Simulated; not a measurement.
Wanted: the native input for a run.

* Task: single point
* Functional: PBE
* Potentials or basis: built-in PAW
* Cutoff: 420 eV (not typed: the program's choice for these potentials)
* k mesh: 9 × 9 × 9
* Occupations: fermi-dirac, width 0.05 eV
* Spin: no spin polarisation

SrSi3Au:

```
CELL_PARAMETERS angstrom
-2.21381 2.21381 4.95485
2.21381 -2.21381 4.95485
2.21381 2.21381 -4.95485
ATOMIC_POSITIONS crystal
Au 0.63765 0.64297 0.00914
Sr 0.99338 0.99825 0.98928
Si 0.75335 0.24429 0.49587
Si 0.25793 0.75278 0.49515
Si 0.37728 0.36761 0.98934
```

The cell is a database's computed one.

The cell isn't the ideal one: atoms moved at random, drawn with an rms of 0.05 Å.

One way to write it, as run:

input.yaml

```yaml
crystal:
  lattice:
    - [-2.2138102, 2.2138102, 4.95485049]
    - [2.2138102, -2.2138102, 4.95485049]
    - [2.2138102, 2.2138102, -4.95485049]
  atoms:
    - { symbol: Au, position: [0.637649, 0.642975, 0.009136] }
    - { symbol: Sr, position: [0.993375, 0.998254, -0.010724] }
    - { symbol: Si, position: [0.753345, 0.244293, 0.495872] }
    - { symbol: Si, position: [0.257927, 0.752778, 0.495154] }
    - { symbol: Si, position: [0.377282, 0.367607, -0.010663] }
hamiltonian:
  xc: pbe
  pseudopotentials: { kind: paw }
kpoints:
  mp_grid: { grid: [9, 9, 9] }
scf:
  occupations: { method: fermi_dirac, width: 0.05 }
output:
  forces: true
  stress: true
  eigenvalues: true
```

Potentials or basis: built-in PAW.

Launch:

```sh
$ dft run input.yaml --threads 2 --pin off --max-ram 5120MiB --backend cpu --events-out ev --progress --plain --runs-dir out
```

Results of the run:

```yaml
Pressure: 1.7 GPa
Largest_force: 0.677 eV/Å
Band_gap_on_the_k_mesh: none (metal or under the smearing width)
```

It took 42 s on 2 threads of Intel(R) Xeon(R) Platinum 8375C CPU @ 2.90GHz (Ice Lake), with other jobs on the host, peak memory 0.95 GiB.
